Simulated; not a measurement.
# TlCl: course of a relaxation

Computed with an electronic-structure code, DFT PBE, scalar-relativistic, plane waves, PAW. (420 eV cutoff, 8×8×8 k-mesh, Gaussian smearing of 0.02 eV, no spin polarisation)

What was changed in TlF: F → Cl on all its sites, cell and atoms relaxed.

Spin–orbit coupling is left out, which can shift energies with elements as heavy as these.

Command:

```bash
dft run input.yaml --threads 1 --pin off --max-ram 1331MiB --backend cpu --events-out ev --progress --plain --runs-dir out
```

Input:

```yaml
crystal:
  lattice:
    - [0.0, 3.2434199276, 3.2434199276]
    - [3.2434199276, 0.0, 3.2434199276]
    - [3.2434199276, 3.2434199276, 0.0]
  atoms:
    - { symbol: Tl, position: [0.0, 0.0, 0.0] }
    - { symbol: Cl, position: [0.5, 0.5, 0.5] }
basis:
  ecutwfc: 420
kpoints:
  mp_grid: { grid: [8, 8, 8] }
hamiltonian:
  xc: pbe
scf:
  occupations: { method: gaussian, width: 0.02 }
output:
  forces: true
  stress: true
  eigenvalues: true
relax:
  adjacent_minimum: "off"
  f_tol: 0.01
  max_steps: 60
  cell: { stress_tol: 0.1 }
```

F is the free energy. Steps run on the plane waves of an earlier cell, but the last one, and at times one on the way, on a freshly chosen basis, so a repeated geometry can differ a little in energy.

Steps:

```tsv
step	F − F(1) (eV)	largest force component (eV/Å)	V (Å³/atom)	P (GPa)
1	0.0000	0.000	34.120	0.40
2	-0.0013	0.000	34.528	0.16
3	-0.0016	0.000	34.824	0.01
4	-0.0018	0.000	34.824	0.01
```

Relaxed structure:

```
CELL_PARAMETERS angstrom
0.00000 3.26557 3.26557
3.26557 0.00000 3.26557
3.26557 3.26557 0.00000
ATOMIC_POSITIONS crystal
Tl 0.00000 0.00000 0.00000
Cl 0.50000 0.50000 0.50000
```

The structure is cubic, space group Fm-3m (No. 225). The conventional cell has a = 6.531 Å, b = 6.531 Å, c = 6.531 Å, α = 90.00°, β = 90.00°, γ = 90.00°. Tl (site symmetry m-3m) has 6 Cl at 3.27 Å as nearest neighbours. Cl (site symmetry m-3m) is surrounded by 6 Tl at 3.27 Å.

The run converged. The run took of the order of 5 core-seconds.